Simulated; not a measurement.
# Sn7Ru3: 99Ru nuclear quadrupole resonance

Cell: a structure deposited in the COD, atoms as given.

Space group Im-3m (No. 229); a = 9.3532 Å.

```csv
site,Wyckoff,site symmetry,x,y,z
Sn1,12d,-4m.2,0.2500,0.0000,0.5000
Sn7,16f,.3m,0.1611,0.1611,0.1611
Ru,12e,4m.m,0.3451,0.0000,0.0000
```

One atom of each set is listed; the run and its k-mesh use a cell of 20 atoms with edges of 8.10, 8.10, 8.10 Å.

The numbers come from a DFT calculation (PBE, plane waves and PAW, scalar-relativistic, 420 eV cutoff, Γ-centred 5×5×5 k-points, Fermi–Dirac smearing 0.05 eV).

99Ru: I = 5/2, Q = 79.00 mb (year-2017 value). Static lattice, zero field.

Task: The simulated lines lie at 1.81, 3.62 MHz. What are |C_Q|, η and |V_zz| at Ru?

Result: For I = 5/2 and η = 0 the lines are 3|C_Q|/20 and twice that; η pulls their ratio below 2. Here |C_Q| = 12.1 MHz, η = 0.00 and |V_zz| = 6.31 × 10²¹ V/m². The calculation gives V_zz negative; the lines don't show the sign. The site has 8 Sn at 2.74–2.75 Å, 1 Ru at 2.90 Å.

An axis of threefold or higher order runs through Ru, so V_zz lies along it and η is zero.

At this cell the principal stresses reach 5 GPa in size with PBE, which can matter for small gradients. The run finds no gap above 0.1 eV (a metal, or nearly one), so the gradients can move by 10 % or more with the k-mesh. Without spin–orbit coupling (the program notes it for Ru and Sn) the gradients can shift by some per cent, and by up to a factor of two, as the program warns. With these PAW files V_zz is typically within 2 to 3 % of all-electron values, but misses above 10 % occur on Ru.

Hardware: 1 thread of Arm Neoverse V1 (aarch64; 8 cores open to the job, memory cap 3.0 GiB, no GPU), a shared host with a load of 0.5 a core. Wall time 81 s, CPU time 82 s, peak memory 1.1 GiB.
